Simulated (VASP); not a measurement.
# EuO (mix) (Fm-3m) in VASP: further runs

Runs on EuO (mix). Level: PBE. Tasks: single point, relaxation of cell and atoms.

Everything below comes from runs of VASP 6.6.1. Logs are shortened: lines on timing, memory, paths and dates and some standing lists are left out, and cuts for length are marked.

**Measured values to compare with.**

A printed reference work, monograph reports, for a bulk crystal of EuO at 300 K: band gap 1.115 eV (optical).

How close the calculation comes is told below.

**1. The cell of the first run**

The structure is cubic, space group Fm-3m (No. 225). The conventional cell has a = 5.061 Å, b = 5.061 Å, c = 5.061 Å, α = 90.00°, β = 90.00°, γ = 90.00°. Within 3.3 Å of Eu (site symmetry m-3m) lie 6 O at 2.53 Å. O (site symmetry m-3m) has 6 Eu at 2.53 Å within 3.3 Å.

**2. Single point, PBE, collinear spin, ferromagnetic start**

Contents of INCAR:

```
PREC = Accurate ; ENCUT = 600
EDIFF = 1E-6 ; ISMEAR = 0
SIGMA = 0.1 ; LREAL = F
LASPH = T ; NELM = 200
ALGO = Normal ; ISIF = 2
LWAVE = F ; LCHARG = F
ISPIN = 2 ; MAGMOM = 7.28 0
LORBIT = 11 ; LMAXMIX = 6
GGA = PE ; NBANDS = 22
GGA_COMPAT = F
```

Contents of KPOINTS:

```
Automatic mesh
0
Gamma
  14 14 14
```

Contents of POSCAR:

```
EuO
1.0
    0.0000000000      2.5306198958      2.5306198958
    2.5306198958      0.0000000000      2.5306198958
    2.5306198958      2.5306198958      0.0000000000
Eu O
1 1
Direct
    0.0000000000      0.0000000000      0.0000000000
    0.5000000000      0.5000000000      0.5000000000
```

Potentials or basis: VASP PAW PBE potentials, release 64 (Eu, O).

Started as:

```console
> cat potpaw_PBE.64/Eu/POTCAR potpaw_PBE.64/O/POTCAR > POTCAR
> mpirun -np 1 vasp_std > vasp.out
```

OUTCAR:

```text
PREC = Accurate
   ENCUT = 600
   EDIFF = 1E-6
   ISMEAR = 0
   LREAL = F
   LASPH = T
   NELM = 200
   ISIF = 2
   ISPIN = 2
   LORBIT = 11
   GGA = PE

 ion  position               nearest neighbor table
   1  0.000  0.000  0.000-   2 2.53   2 2.53   2 2.53   2 2.53   2 2.53   2 2.53
   2  0.500  0.500  0.500-   1 2.53   1 2.53   1 2.53   1 2.53   1 2.53   1 2.53

  LATTYP: Found a face centered cubic cell.
 ALAT       =     5.0612397916

  Lattice vectors:

 A1 = (   0.0000000000,   2.5306198958,   2.5306198958)
 A2 = (   2.5306198958,   0.0000000000,   2.5306198958)
 A3 = (   2.5306198958,   2.5306198958,   0.0000000000)

Analysis of symmetry for initial positions (statically):
=====================================================================
 Subroutine PRICEL returns:
 Original cell was already a primitive cell.

 Routine SETGRP: Setting up the symmetry group for a
 face centered cubic supercell.

 Subroutine GETGRP returns: Found 48 space group operations
 (whereof 48 operations were pure point group operations)
 out of a pool of 48 trial point group operations.

The static configuration has the point symmetry O_h .

Analysis of symmetry for dynamics (positions and initial velocities):
=====================================================================
 Subroutine PRICEL returns:
 Original cell was already a primitive cell.

 Routine SETGRP: Setting up the symmetry group for a
 face centered cubic supercell.

 Subroutine GETGRP returns: Found 48 space group operations
 (whereof 48 operations were pure point group operations)
 out of a pool of 48 trial point group operations.

The dynamic configuration has the point symmetry O_h .

Analysis of structural, dynamic, and magnetic symmetry:
=====================================================================
 Subroutine PRICEL returns:
 Original cell was already a primitive cell.

 Routine SETGRP: Setting up the symmetry group for a
 face centered cubic supercell.

 Subroutine GETGRP returns: Found 48 space group operations
 (whereof 48 operations were pure point group operations)
 out of a pool of 48 trial point group operations.

The overall configuration has the point symmetry O_h .

 Subroutine INISYM returns: Found 48 space group operations
 (whereof 48 operations are pure point group operations),
 and found     1 'primitive' translations

[... 110 lines left out ...]
   EFERMI_NEDOS =   21; number of points for ismear=-14 and -15
   IALGO  =     38    algorithm
   IMIX   =      4    mixing-type and parameters
     AMIX     =   0.40;   BMIX     =  1.00
     AMIX_MAG =   1.60;   BMIX_MAG =  1.00
  volume/ion in A,a.u.               =      16.21       109.36
  Fermi-wavevector in a.u.,A,eV,Ry     =   1.460205  2.759388 29.010328  2.132199
  Thomas-Fermi vector in A             =   2.576682
   LORBIT       =     11    0 simple, 1 ext, 2 COOP (PROOUT), +10 PAW based schemes
   GGA     = PE    functional components
   LHFCALC =     F    Hartree Fock is set to
   AEXX    =    0.0000 exact exchange contribution
   IVDW    =     0    specifies the selected vdW correction
   LEPSILON=     F    determine dielectric tensor
   LRPA    =     F    only Hartree local field effects (RPA)
 spin polarized calculation
 Gauss-broadening in eV      SIGMA  =   0.10
  energy-cutoff  :      600.00
  volume of cell :       32.41
 maximum number of plane-waves:      1106
 NGX is ok and might be reduce to    30
   NGX = 15   NGY = 15   NGZ = 15

 number of electron      23.0000000 magnetization       6.9412165

 Free energy of the ion-electron system (eV)
  ---------------------------------------------------
  ext. energy  EPLUGINS =         0.00000000
  ---------------------------------------------------
  free energy    TOTEN  =       -22.04546856 eV

  energy without entropy =      -22.03890484  energy(sigma->0) =      -22.04218670

 E-fermi :   5.0188     XC(G=0): -11.1320

 val. band max:        5.0060140413   @ k =  -0.0714   0.0714   0.0000
 cond. band min:       5.0238899333   @ k =   0.4286   0.3571   0.0000
 fundamental gap:      0.0178758921
 Fermi energy:         5.0188289846

 spin component 1

 k-point     1 :       0.0000    0.0000    0.0000
  band No.  band energies     occupation
      1     -36.5018      1.00000
      2     -14.8384      1.00000
      3     -14.8384      1.00000
      4     -14.8384      1.00000
      5     -13.9064      1.00000
      6       1.0002      1.00000
[... 589 lines left out ...]
     21      11.3854      0.00000
     22      17.7560      0.00000

 [... further k-points ...]

 spin component 2

 k-point     1 :       0.0000    0.0000    0.0000
  band No.  band energies     occupation
      1     -33.4682      1.00000
      2     -13.9756      1.00000
      3     -12.5487      1.00000
      4     -12.5487      1.00000
      5     -12.5487      1.00000
      6       1.0902      1.00000
[... 589 lines left out ...]
     21      12.4510      0.00000
     22      19.4254      0.00000

 [... further k-points ...]
[... 5 lines left out ...]
  --------------------------------------------------------------------------------------
  -------------------------------------------------------------------------------------
  Total       -0.0391431     -0.0391431     -0.0391431      0.0000000      0.0000000     -0.0000000
  in kB       -1.9348856     -1.9348856     -1.9348856      0.0000000      0.0000000     -0.0000000
  external PRESSURE =      -1.9348856 kB  Pullay stress =       0.0000000 kB

 VOLUME and BASIS-vectors are now :
 -----------------------------------------------------------------------------
  energy-cutoff  :      600.00
  volume of cell :       32.41
      direct lattice vectors                 reciprocal lattice vectors
     0.000000000  2.530619896  2.530619896    -0.197580048  0.197580048  0.197580048
     2.530619896  0.000000000  2.530619896     0.197580048 -0.197580048  0.197580048
     2.530619896  2.530619896  0.000000000     0.197580048  0.197580048 -0.197580048

 POSITION                                       TOTAL-FORCE (eV/Angst)
 -----------------------------------------------------------------------------------
      0.00000      0.00000      0.00000         0.000000      0.000000     -0.000000
      2.53062      2.53062      2.53062        -0.000000     -0.000000      0.000000
 -----------------------------------------------------------------------------------
    total drift:                                0.000000      0.000000      0.000000

  FREE ENERGIE OF THE ION-ELECTRON SYSTEM (eV)
  ---------------------------------------------------
  free  energy   TOTEN  =       -22.0454685618 eV

  energy  without entropy=      -22.0389048410  energy(sigma->0) =      -22.04218670

 total charge

# of ion       s       p       d       f       tot
--------------------------------------------------
    1        2.033   5.768   0.429   6.599  14.828
    2        1.552   3.411   0.000   0.000   4.963
--------------------------------------------------
tot          3.585   9.179   0.429   6.599  19.791

 magnetization (x)

# of ion       s       p       d       f       tot
--------------------------------------------------
    1       -0.012  -0.105   0.148   6.540   6.571
    2       -0.004  -0.092   0.000   0.000  -0.096
--------------------------------------------------
tot         -0.017  -0.196   0.148   6.540   6.475
```

stdout:

```text
POSCAR found type information on POSCAR EuO
 POSCAR found :  2 types and       2 ions
 scaLAPACK will be used
 LDA part: xc-table for (Slater+PW92), standard interpolation
 POSCAR, INCAR and KPOINTS ok, starting setup
 FFT: planning ... GRIDC
 FFT: planning ... GRID_SOFT
 FFT: planning ... GRID
 WAVECAR not read
 entering main loop
```

Run time: 2.3 min. Hardware: 1 thread of Intel Xeon 6975P-C (Granite Rapids), shared host; peak memory 0.31 GiB.

Results:

| Item | Value |
| --- | --- |
| Free energy | -22.0455 eV |
| Pressure | -0.2 GPa |
| Net moment | 6.94 μB per cell |
| Site moments | Eu +6.57; O -0.10 μB |
| Valence electrons inside the program's atomic spheres | Eu 14.83; O 4.96 |

Caveat: spin-orbit coupling is left out, which moves the levels of the heavy elements; a cell with one magnetic atom can't hold antiferromagnetic order, which such compounds often take; without U or exact exchange the f levels are misplaced, which can close gaps and shift moments and volumes. The state reached can hang on the start; a lower one may exist.

**3. Relaxation of cell and atoms, PBE, collinear spin, ferromagnetic start**

This run uses another cell than the first one, of 17.01 Å³/atom, 1.050 times its volume.

Contents of INCAR:

```
SYSTEM = EuO
ALGO     = Normal         ! electronic algorithm
EDIFF    = 1E-7           ! SCF threshold, eV
EDIFFG   = -0.002         ! ionic threshold
ENCUT    = 600            ! plane-wave cutoff, eV
GGA      = PE             ! functional
GGA_COMPAT= .False.      
IBRION   = 2              ! ionic algorithm
ISIF     = 3              ! what is computed and relaxed
ISMEAR   = 0              ! smearing method
ISPIN    = 2              ! spin polarisation
LASPH    = .True.         ! aspherical terms in the spheres
LCHARG   = .False.        ! write CHGCAR
LMAXMIX  = 6              ! l up to which the mixer works
LORBIT   = 11             ! projections on sites
LREAL    = .False.        ! projectors in reciprocal space
LWAVE    = .False.        ! write WAVECAR
MAGMOM   = 7.28 0         ! initial moments
NELM     = 200            ! most SCF steps
NELMIN   = 4            
NSW      = 100            ! ionic steps
PREC     = Accurate       ! precision mode
SIGMA    = 0.1            ! smearing width, eV
```

Contents of KPOINTS:

```
k-points
0
Gamma
  14 14 14
  0 0 0
```

Contents of POSCAR:

```
EuO
1.0
    0.0000000000      2.5719500000      2.5719500000
    2.5719500000      0.0000000000      2.5719500000
    2.5719500000      2.5719500000      0.0000000000
Eu O
1 1
Direct
    0.0000000000      0.0000000000      0.0000000000
    0.5000000000      0.5000000000      0.5000000000
```

Potentials or basis: VASP PAW PBE potentials, release 64 (Eu, O).

Started as:

```console
> cat potpaw_PBE.64/Eu/POTCAR potpaw_PBE.64/O/POTCAR > POTCAR
> mpirun -np 1 vasp_std > vasp.out
```

Wall time 7.5 min (1 thread of Intel Xeon 6975P-C (Granite Rapids), shared host); peak memory 0.32 GiB.

It converged, with:

```
Free energy                                           : -22.0480 eV
Relaxed volume                                        : 16.14 Å³/atom
Relaxed cell                                          : a = 3.574 Å, b = 3.574 Å, c = 3.574 Å, α = 60.00°, β = 60.00°, γ = 60.00°
Space group after relaxing (to 0.05 Å)                : Fm-3m (No. 225)
Energy gained by relaxing                             : 12.7 meV/atom
Ionic steps                                           : 3
Pressure after relaxing                               : 0.0 GPa
Net moment                                            : 6.94 μB per cell
Site moments                                          : Eu +6.57; O -0.10 μB
Valence electrons inside the program's atomic spheres : Eu 14.83; O 4.96
```

Step by step:
```csv
step,energy change (eV),largest force (eV/Å),pressure (GPa),volume (Å³)
1,0.0000,0.0000,-4.43,34.03
2,-0.0228,0.0000,1.68,31.76
3,-0.0255,0.0000,0.02,32.29
```

Final structure:
```yaml
crystal:
  lattice:
    - [0.00000, 2.52733, 2.52733]
    - [2.52733, 0.00000, 2.52733]
    - [2.52733, 2.52733, 0.00000]
  atoms:
    - { symbol: Eu, position: [0.00000, 0.00000, 0.00000] }
    - { symbol: O, position: [0.50000, 0.50000, 0.50000] }
```

Levels at points of the mesh, in eV from the Fermi level:
Spin up:
```csv
k point,band 11,band 12,band 13,band 14,band 15,band 16,band 17,band 18,band 19
"(0.00, 0.00, 0.00)",-0.27,-0.27,-0.18,0.07,0.07,0.07,1.60,1.60,1.60
"(0.50, 0.00, 0.00)",-0.54,-0.31,-0.31,-0.29,-0.26,2.32,4.51,4.51,5.05
"(0.50, 0.50, 0.00)",-0.43,-0.40,-0.40,-0.32,-0.05,-0.05,3.66,5.93,6.87
```
Spin down:
```tsv
k point	band 6	band 7	band 8	band 9	band 10	band 11
(0.00, 0.00, 0.00)	-3.94	-3.94	-3.94	0.92	2.71	2.71
(0.50, 0.00, 0.00)	-6.01	-5.09	-5.09	3.14	3.65	4.08
(0.50, 0.50, 0.00)	-3.86	-3.84	-3.84	-0.40	4.13	4.21
```

Caveat: spin-orbit coupling is left out, which moves the levels of the heavy elements; a cell with one magnetic atom can't hold antiferromagnetic order, which such compounds often take; without U or exact exchange the f levels are misplaced, which can close gaps and shift moments and volumes. The state reached can hang on the start; a lower one may exist.

**4. Single point, PBE, collinear spin, ferromagnetic start**

This run uses another cell than the first one, of 17.01 Å³/atom, 1.050 times its volume.

Contents of INCAR:

```
SYSTEM = EuO
PREC = Accurate
ENCUT = 600
EDIFF = 1E-6
ISMEAR = 0
SIGMA = 0.1
LREAL = .FALSE.
LASPH = .TRUE.
NELM = 200
ALGO = Normal
ISIF = 2
LWAVE = .FALSE.
LCHARG = .TRUE.
ISPIN = 2
MAGMOM = 7 0
LORBIT = 11
LMAXMIX = 6
GGA = PE
LELF = .TRUE.
LVHAR = .TRUE.
NBANDS = 22
GGA_COMPAT = .FALSE.
```

Contents of KPOINTS:

```
Automatic mesh
0
G
  6 6 6
  0 0 0
```

POSCAR is that of step 3.

Started as:

```console
> cat potpaw_PBE.64/Eu/POTCAR potpaw_PBE.64/O/POTCAR > POTCAR
> mpirun -np 1 vasp_std > vasp.out
```

It took 26 s on 1 thread of Intel Xeon 6975P-C (Granite Rapids), shared host; peak memory 0.21 GiB.

Results (log left out):

- Free energy: -22.0254 eV
- Pressure: -4.5 GPa
- Band gap on the k mesh: zero (filled and empty bands overlap)
- Net moment: 6.97 μB per cell
- Site moments: Eu +6.59; O -0.10 μB
- Valence electrons inside the program's atomic spheres: Eu 14.80; O 4.94

Levels at points of the mesh, in eV from the Fermi level:
Spin up:
```tsv
k point	band 11	band 12	band 13	band 14	band 15	band 16	band 17	band 18	band 19	band 20
(0.00, 0.00, 0.00)	-0.25	-0.25	-0.25	0.05	0.05	0.05	1.61	1.61	1.61	3.85
(0.50, 0.00, 0.00)	-0.50	-0.29	-0.29	-0.28	-0.25	2.22	4.33	4.33	4.70	7.59
(0.50, 0.50, 0.00)	-0.41	-0.38	-0.38	-0.30	-0.06	-0.06	3.38	5.70	6.55	6.55
```
Spin down:
```
           k point  band 4  band 5  band 6  band 7  band 8  band 9  band 10  band 11  band 12  band 13
(0.00, 0.00, 0.00)  -17.63  -17.63   -3.81   -3.81   -3.81    0.65     2.73     2.73     2.73     3.69
(0.50, 0.00, 0.00)  -17.72  -16.42   -5.79   -4.86   -4.86    3.04     3.68     4.14     4.14     4.52
(0.50, 0.50, 0.00)  -18.05  -18.05   -3.85   -3.76   -3.76   -0.23     4.16     4.26     4.34     4.38
```

Caveat: spin-orbit coupling is left out, which moves the levels of the heavy elements; a cell with one magnetic atom can't hold antiferromagnetic order, which such compounds often take; without U or exact exchange the f levels are misplaced, which can close gaps and shift moments and volumes.

**5. Overview**

```csv
task,cell,k mesh,gap on the mesh (eV),pressure (GPa),moment (μB)
single point,"a = 3.579 Å, angles 60.0°, 2 atoms",14 × 14 × 14,none,-0.2,6.94
relaxation of cell and atoms,"relaxed from a = 3.637 Å, angles 60.0°, 2 atoms",14 × 14 × 14,none,0.0,6.94
single point,"a = 3.637 Å, angles 60.0°, 2 atoms",6 × 6 × 6,none,-4.5,6.97
```

Alike in all rows: level PBE; potentials or basis VASP PAW PBE potentials, release 64 (Eu, O); spin collinear, ferromagnetic start; cutoff (eV) 600; smearing gaussian 0.1 eV.

Caveats: spin-orbit coupling is left out, which moves the levels of the heavy elements; a cell with one magnetic atom can't hold antiferromagnetic order, which such compounds often take; without U or exact exchange the f levels are misplaced, which can close gaps and shift moments and volumes.

Total energies depend on the potentials used, so only differences within one code and one set of settings carry meaning.

**6. Comparison with measurements**

Step 2. Against the measured gap of EuO, 1.115 eV (optical; 300 K; a printed reference work, monograph), the calculated 0.00 eV is off by -1.11 eV. So large a miss can be the level of theory's own, or it may mean another phase, state or a wrong row. Spin-orbit coupling on Eu is left out. The value is that of PBE on a finite k mesh, which can miss the band edges, without temperature or zero-point motion. Semilocal functionals fall short of measured gaps as a rule. The run's magnetic order (collinear spin, ferromagnetic start) needn't be the measured crystal's.
